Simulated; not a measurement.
GaP, DFT, LDA, PAW with the program's default frozen-core files, scalar-relativistic, run on 1 thread of Intel(R) Xeon(R) Platinum 8375C CPU @ 2.90GHz (Ice Lake) on a shared host.

The geometry is COD entry 9008846, unchecked; take it as a test cell. The listed cell was then made from it by scaling, straining or moving an atom.

Command: `dft run input.yaml --threads 1 --pin off --max-ram 3072MiB --backend cpu --events-out ev --progress --plain --runs-dir out`

```yaml
crystal:
  lattice:
    - [-0.0272525, 2.71162375, 2.71162375]
    - [2.71162375, -0.0272525, 2.71162375]
    - [2.71162375, 2.71162375, -0.0272525]
  atoms:
    - { symbol: Ga, position: [0.0, 0.0, 0.0] }
    - { symbol: P, position: [0.75, 0.75, 0.75] }
kpoints:
  mp_grid: { grid: [10, 10, 10] }
scf:
  occupations: { method: fermi_dirac, width: 0.05 }
hamiltonian:
  xc: lda
  pseudopotentials: { kind: paw }
output:
  forces: true
  stress: true
  eigenvalues: true
  efg: { contact_densities: true }
```

Problem. How large is the problem that the program sets up?

Solution. 116 irreducible k-points, 779 plane waves at Γ, 13 bands.

Problem. About how long does it take, and how much memory does it use?

Solution. 5.5 s of wall time for 6 SCF iterations, with a peak of 0.42 GiB. Times on shared machines scatter by tens of per cent.

Problem. And the same cell and mesh by all-electron PAW (datasets made for this crystal), asked for forces, stress, eigenvalues, efg, on the same hardware?

Solution. 14 s, peak memory 0.54 GiB.
